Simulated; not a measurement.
HgS under changes of volume

One of the cells (25.047 Å³/atom); the others are scaled copies at fixed shape and fractional positions:

```
Hg S
1.0
     0.00000    2.92585    2.92585
     2.92585    0.00000    2.92585
     2.92585    2.92585    0.00000
Hg S
1 1
Direct
  0.00000 0.00000 0.00000
  0.75000 0.75000 0.75000
```

Measurements of this composition are mostly on another form, of space group No. 152.

```yaml
Program: an electronic-structure code
Functional: HSEsol
Potentials_or_basis: built-in PAW
Cutoff: "420 eV (not typed: the program's choice for these potentials)"
k_mesh: 4 × 4 × 4
Occupations: fermi-dirac, width 0.05 eV
Spin: no spin polarisation
```

```tsv
volume (Å³/atom)	energy over the lowest point (meV/atom)	pressure (GPa)	gap on the mesh (eV)
23.544	22.65	5.0	0.43
24.045	10.02	3.2	0.40
24.546	?	?	?
25.047	0.00	0.2	0.33
25.548	1.50	-1.1	0.30
26.049	6.83	-2.2	0.27
26.550	15.39	-3.2	0.23
```

What does the run at 24.546 Å³/atom give?

Energy over the lowest point 2.63 meV/atom; pressure 1.6 GPa; gap on the mesh 0.37 eV.

Worked out: A Birch-Murnaghan fit of order 3 (a polynomial in V^(-2/3)) to the other rows has its minimum at 25.11 Å³/atom with B0 = V·E''(V) = 66 GPa and B' = 4.8. It gives 2.65 meV/atom at 24.546 Å³/atom, against the run's 2.63, and -dE/dV = 1.6 GPa, against 1.6. A straight line through the other rows of the gap, of slope -1.65 eV per unit of ln V (its deformation potential), gives 0.36 eV, against the run's 0.37.

Energies are extrapolated to zero smearing.

Caveats: all runs use coarse meshes; spin-orbit coupling is left out, which moves the levels of the heavy elements; the PAW data sets come from PBE, with cores solved anew for the run's functional, which leaves a small shift of forces and pressure; the thresholds are loose for stress.

Time and hardware: 7 timed runs behind this (HSEsol single point; inputs of 2 atoms) needed 7.3 to 8.8 s of wall time each (median 7.9 s), on 2 threads of Arm Neoverse V2. Launch command: `dft run input.yaml --threads 2 --pin off --max-ram 5632MiB --backend cpu --events-out ev --progress --plain --runs-dir out`. The hosts were shared with other jobs. The program was a development build.
